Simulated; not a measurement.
# ScAl$_{2}$: computed properties

The calculation used DFT PBEsol, scalar-relativistic, plane waves, PAW.

Cutoff 420 eV; k points 8×8×8 on the computed 6-atom cell (Γ-centred); Gaussian smearing, width 0.10 eV; no spin polarisation.

The structure is relaxed at this level of theory with its symmetry kept. Whether it is the stable form of this composition wasn't checked.

```yaml
crystal:
  lattice:
    - [0.00000, 3.76340, 3.76340]
    - [3.76340, 0.00000, 3.76340]
    - [3.76340, 3.76340, 0.00000]
  atoms:
    - { symbol: Sc, position: [0.50000, 0.50000, 0.50000] }
    - { symbol: Sc, position: [0.75000, 0.75000, 0.75000] }
    - { symbol: Al, position: [0.12500, 0.12500, 0.12500] }
    - { symbol: Al, position: [0.62500, 0.12500, 0.12500] }
    - { symbol: Al, position: [0.12500, 0.62500, 0.12500] }
    - { symbol: Al, position: [0.12500, 0.12500, 0.62500] }
```

Q: Formation energy from the elements' standard states (uncorrected)?

A: -0.488 eV/atom.

Q: Density of states at the Fermi level?

A: 3.64 states/eV per cell.

Q: Löwdin character within 0.5 eV of the Fermi level?

A: Sc 3d 62 %, Al 3p 25 %.

Q: Bulk modulus?

A: 92 GPa.

Q: Its pressure derivative?

A: 4.1.

Q: Bader charges (e)?

A: Sc (2 in the cell) 1.19, Al (4 in the cell) -0.60.

Time and hardware: 11 of the runs behind this took 0.42 to 26 s of wall time each (median 5.6 s), on 1 to 4 threads of AMD EPYC 9R45 (Zen 5) or Intel Xeon Platinum 8259CL (Skylake/Cascade Lake), where recorded. Some hosts were shared, so the times are rough. The program was a development build.
